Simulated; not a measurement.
**Zr2Ga: equation of state with PBE**

The system is Zr2Ga.

```
Zr Ga
1.0
    -3.35400    3.35400    2.71850
     3.35400   -3.35400    2.71850
     3.35400    3.35400   -2.71850
Zr Ga
4 2
Direct
  0.34570 0.15430 0.50000
  0.84570 0.34570 0.19140
  0.65430 0.84570 0.50000
  0.15430 0.65430 0.80860
  0.25000 0.25000 0.00000
  0.75000 0.75000 0.00000
```

```json
{
 "Program": "unnamed code",
 "Task": "equation of state",
 "Functional": "PBE",
 "Potentials or basis": "built-in PAW",
 "Cutoff": "420 eV",
 "Density cutoff": "1680 eV",
 "k mesh": "6 × 6 × 6",
 "Occupations": "fermi-dirac, width 0.05 eV",
 "Spin": "no spin polarisation"
}
```

```
Equilibrium volume                        : 20.48 Å³/atom
Bulk modulus at fixed shape and positions : 108 GPa
Pressure derivative of the bulk modulus   : 3.9
```

Energy against volume, from the lowest point:
```csv
volume (Å³/atom),energy (meV/atom)
19.164,31.77
19.572,14.59
19.980,4.21
20.388,0.00
20.795,1.39
21.203,7.87
21.611,18.95
```

All runs of the series together: 20 s on 2 threads of INTEL(R) XEON(R) PLATINUM 8581C CPU @ 2.30GHz (Emerald Rapids), with other jobs on the host.

Caveat: the cell was scaled at fixed shape and fractional positions, which overstates the stiffness of a crystal with free parameters, most of all of layers and chains.
